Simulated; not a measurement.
# Notes on a calculation: KTaO3 (perovskite structure)

**What was measured.** A measured cell of cubic KTaO3 (space group Pm-3m) at 298 K, from the Crystallography Open Database (2000, doi:10.1107/S0108768100003906), has a = 3.988 Å and 12.69 Å³/atom.

Method: PBE, scalar-relativistic; no spin polarisation; PAW, 420 eV, Γ-centred 8×8×8 mesh, 0.05 eV Gaussian smearing. The datasets are the program's generated set soft_2.

The start was a prototype's sites filled with these elements; the Crystallography Open Database holds the compound in this structure. The ideal cubic cell shuts out tilts of the octahedra, which such structures often take.

The start, 1 % over the database's volume:

```
K Ta O
1.0
     4.00155    0.00000    0.00000
     0.00000    4.00155    0.00000
     0.00000    0.00000    4.00155
K Ta O
1 1 3
Direct
  0.00000 0.00000 0.00000
  0.50000 0.50000 0.50000
  0.00000 0.50000 0.50000
  0.50000 0.50000 0.00000
  0.50000 0.00000 0.50000
```

The first steps of the search for zero pressure:

| run | level | k-mesh | kind | V (Å³/atom) | P (GPa) | gap on the mesh (eV) |
| --- | --- | --- | --- | --- | --- | --- |
| 1 | PBE | 8×8×8 | fixed cell | 12.81 | 3.3 | 2.20 |

Question: At which volume does PBE reach zero pressure?

Answer: 13.04 Å³/atom, about 1.7 % over the start.

The steps that followed:

| run | level | k-mesh | kind | V (Å³/atom) | P (GPa) | E − E(final) (meV/atom) | gap on the mesh (eV) |
| --- | --- | --- | --- | --- | --- | --- | --- |
| 2 | PBE | 8×8×8 | fixed cell | 13.10 | -0.9 | 0.2 | 2.15 |
| 3 | PBE | 8×8×8 | fixed cell | 13.04 | 0.0 | 0.0 | 2.16 |

The final structure (symmetry read at 0.01 Å). It takes space group Pm-3m (No. 221, cubic). The conventional cell has a = 4.024 Å, b = 4.024 Å, c = 4.024 Å, α = 90.00°, β = 90.00°, γ = 90.00°. K (site symmetry m-3m) has 12 O at 2.85 Å as nearest neighbours. Ta (site symmetry m-3m) has 6 O at 2.01 Å as nearest neighbours. O (site symmetry 4/mmm) is surrounded by 2 Ta at 2.01 Å. (Neighbours are counted to 15 % beyond the shortest distance.)

```json
{"atom": "K", "site": "1a", "symmetry": "m-3m", "x": "0.0000", "y": "0.0000", "z": "0.0000"}
{"atom": "Ta", "site": "1b", "symmetry": "m-3m", "x": "0.5000", "y": "0.5000", "z": "0.5000"}
{"atom": "O", "site": "3c", "symmetry": "4/mm.m", "x": "0.0000", "y": "0.5000", "z": "0.5000"}
```

At the final geometry the gap, band path included, is 2.16 eV. The equation of state gives B0 = 188 GPa and B0′ = 4.5. The elastic tensor is positive definite (smallest eigenvalue 98 GPa). Against the elements' standard states, run alike and uncorrected, the formation energy is -2.66 eV/atom. 

**Why it comes out so.**

Within 0.6 eV of the edges the projected states are 100 % O 2p at the top of the valence band and 94 % Ta 5d at the bottom of the conduction band. The lowest excitation takes an electron from O back to Ta, as in polar semiconductors.

Shannon's ionic radii give a check on the bond lengths: K⁺ with 12 neighbours 1.64 Å + O²⁻ 1.40 Å = 3.04 Å against a computed mean of 2.85 Å; Ta⁵⁺ with 6 neighbours 0.64 Å + O²⁻ 1.40 Å = 2.04 Å against a computed mean of 2.01 Å. The largest miss is -6 %; bonds shorter than the sum are usual where the bond is partly covalent, as with large, soft anions.

Bader charges against formal ones: K +0.82 (+1), Ta +2.91 (+5), O −1.24 (−2). The cations give up 62 % of the formal charge; Bader charges stay under formal ones because the anions' density reaches into the cations' basins, the more so the higher the formal charge and the softer the anion.

**Comparison.** The computed cell (4.024 Å, 13.04 Å³/atom) differs from the database's by +2.7 % in volume, about +0.9 % in length. PBE usually overestimates volumes by a few per cent. Spin–orbit coupling, left out, also moves the volume of such heavy elements' compounds.

Kohn–Sham gaps of semilocal functionals lie under measured ones, often by a third or more. No spin–orbit coupling, a notable omission for heavy elements.

Wall-clock times with 5 atoms in the input, where recorded: PBE single point (11 runs), 0.97 to 13 s each; PBE elastic-constant run, 12 s. They ran on 4 threads of Arm Neoverse V2. Launch command: `dft run input.yaml --threads 4 --pin off --max-ram 7168MiB --backend cpu --events-out ev --progress --plain --runs-dir out`. The times give a sense of scale, and aren't a controlled comparison. The hosts were shared, and the program was a development build.
